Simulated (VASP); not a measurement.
Input of a VASP 6.6.1 run:

INCAR

```
ALGO = Normal
EDIFF = 1E-6
ENCUT = 520
GGA = PE
ISIF = 2
ISMEAR = 0
LASPH = T
LCHARG = T
LELF = T
LREAL = F
LVHAR = T
LWAVE = F
NELM = 100
PREC = Accurate
SIGMA = 0.02
```

The input KPOINTS:

```
k-points
0
Gamma
  9 9 4
```

POSCAR

```
TaSe2
1.0
    3.5098476785      0.0000000000      0.0000000000
   -1.7549238393      3.0396172530      0.0000000000
    0.0000000000      0.0000000000      6.5995988500
Ta Se
1 2
Direct
    0.0000000000      0.0000000000      0.0000000000
    0.3333333333      0.6666666667      0.2466072700
    0.6666666667      0.3333333333      0.7533927300
```

Potentials or basis: VASP PAW PBE potentials, release 64 (Ta_pv, Se).

The run is started by

```console
$ cat potpaw_PBE.64/Ta_pv/POTCAR potpaw_PBE.64/Se/POTCAR > POTCAR
$ mpirun -np 1 vasp_std > vasp.out
```

Q: What does it give for the pressure?

A: 1.4 GPa.

Q: What does it give for the band gap on the k mesh?

A: None (metal or under the smearing width).

Q: What does it give for the largest force?

A: 0.340 eV/Å.

Forces on the atoms (eV/Å):
```
Ta   0.000  0.000  0.000
Se   0.000  0.000  0.340
Se   0.000  0.000 -0.340
```

Caveat: this functional lacks dispersion, which binds the layers, so the pressure and a relaxed spacing across them are unreliable. Spin-orbit coupling is left out, which matters for the levels of Ta.

The PBE single point behind this (3 atoms in its input) took 37 s of wall time on one MPI rank of Intel Xeon Platinum 8259CL (Skylake/Cascade Lake). The host was shared with other jobs, which can slow a run.
